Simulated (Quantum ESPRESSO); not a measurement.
CeO2: equation of state with rev-vdW-DF2

**The experiment to reproduce.**

“Atomistic and experimental study on thermal conductivity of bulk and porous cerium dioxide”, 2019, pmc:6474893 quotes, for a bulk crystal of CeO2 at 300 K: bulk modulus 204 GPa.

Crystal: CeO2.

```
Ce O
1.0
     0.00000    2.70365    2.70365
     2.70365    0.00000    2.70365
     2.70365    2.70365    0.00000
Ce O
1 2
Direct
  0.00000 0.00000 0.00000
  0.75000 0.75000 0.75000
  0.25000 0.25000 0.25000
```

```json
{
 "Program": "Quantum ESPRESSO 7.5",
 "Task": "equation of state",
 "Functional": "rev-vdW-DF2",
 "Potentials or basis": "SSSP 1.3 efficiency PBE",
 "Cutoff": "748 eV",
 "Density cutoff": "5987 eV",
 "k mesh": "6 × 6 × 6",
 "Occupations": "fermi-dirac, width 0.05 eV",
 "Spin": "collinear spin, ferromagnetic start",
 "Starting moments": "[1.0, 0.0, 0.0] μB"
}
```

* Equilibrium volume: 13.47 Å³/atom
* Bulk modulus: 181 GPa
* Pressure derivative of the bulk modulus: 4.4

Energy against volume, from the lowest point:
```
volume (Å³/atom)  energy (meV/atom)
          12.385              57.76
          12.648              31.89
          12.912              14.20
          13.175               3.80
          13.439               0.00
          13.702               2.12
          13.966               9.54
```

All runs of the series together: 20 min on 1 thread of Arm Neoverse V1 (shared host).

A measured bulk modulus of CeO2 is 204 GPa (300 K; quoted in “Atomistic and experimental study on thermal conductivity of bulk and porous cerium dioxide”, 2019, pmc:6474893); the calculated 181 GPa misses it by -11.2 %. The fit is for a static lattice scaled at fixed shape and fixed fractional positions.

Caveat: the potentials were made for another functional, which shifts forces and pressure; the magnetic or orbital state may not be the lowest; without U or exact exchange the f levels are misplaced, which can shift volumes. The state reached can hang on the start; a lower one may exist.
